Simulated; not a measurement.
YS: the change of energy less free atoms and pressure with volume scale

Results calculated with an electronic-structure code, not measured. Periodic Kohn-Sham DFT of a crystal at fixed atoms, scaled to volume_scale times the given cell; pressure positive in compression, energy less spherical unpolarised free atoms, largest_vzz the field gradient of largest size among the nuclei.

The cell before it is scaled or strained (space group Fm-3m, No. 225):
```
cell vectors (Å)
   0.0000     2.7625     2.7625
   2.7625     0.0000     2.7625
   2.7625     2.7625     0.0000
atoms (fractions of the cell vectors)
Y   0.50000  0.50000  0.50000
S   0.00000  0.00000  0.00000
```

Settings of every row: method all-electron LAPW; functional LDA; relativity scalar; k mesh 10x10x10; filling fermi-dirac; smearing width 0.03 eV; basis error target 0.25 meV/atom; nucleus gaussian.

Atom start moment: 0 on all atoms.

Limits: the cell comes from a prototype or a list of computed structures and needn't be the stable phase.

```csv
row,volume scale,V (Å³/atom),energy less free atoms (eV/atom),pressure (GPa)
1,0.95,20.028,-7.1055,-0.826
2,0.975,20.555,?,?
3,1,21.082,-7.0833,-5.713
4,1.025,21.609,-7.0612,-7.682
5,1.05,22.136,-7.033,-9.386
```

Question: what energy less free atoms and pressure should row 2 give?

Worked fit of energy less free atoms. Take u = (V_r/V)^(2/3) − 1 with V_r = 21.346 Å³ an atom, which is twice the finite (Eulerian) strain; such expansions in the strain, on which the Birch-Murnaghan equation of state is built, carry the rest volume and the bulk modulus. The shown rows have u = 0.0434, 0.00833, -0.00813, -0.02394. Least squares give energy less free atoms = −7.07305 − 1.3441 × u + 13.741 × u² eV/atom; a straight line predicts inner rows, each left out in turn, worse (root mean square 0.0095 against 2.5e-05 eV/atom). All shown rows lie on it to the printed digit. The withheld row has u = 0.02549, so the fit gives −7.07305 − 1.3441 × (0.02549) + 13.741 × (0.02549)² = -7.0984 eV/atom.

The calculation gave -7.0984 eV/atom. The fit meets it to the printed digit.

Worked fit of pressure. Take u = (V_r/V)^(2/3) − 1 with V_r = 21.346 Å³ an atom, which is twice the finite (Eulerian) strain; such expansions in the strain, on which the Birch-Murnaghan equation of state is built, carry the rest volume and the bulk modulus. The shown rows have u = 0.0434, 0.00833, -0.00813, -0.02394. Least squares give pressure = −6.7354 + 119.743 × u + 378.16 × u² GPa; a straight line predicts inner rows, each left out in turn, worse (root mean square 0.26 against 0.0038 GPa). The rows lie off it by 0.000, -0.001, 0.002, -0.001. The withheld row has u = 0.02549, so the fit gives −6.7354 + 119.743 × (0.02549) + 378.16 × (0.02549)² = -3.437 GPa.

The calculation gave -3.443 GPa. The fit lies 0.006 GPa (0.07 % of the column's range) above it; its largest miss of a shown row is 0.002 GPa.

Cost: 5 timed runs behind this (inputs of 2 atoms) needed 11 to 15 s of wall time each (median 11 s), on one thread (processor not recorded). The program was a development build.
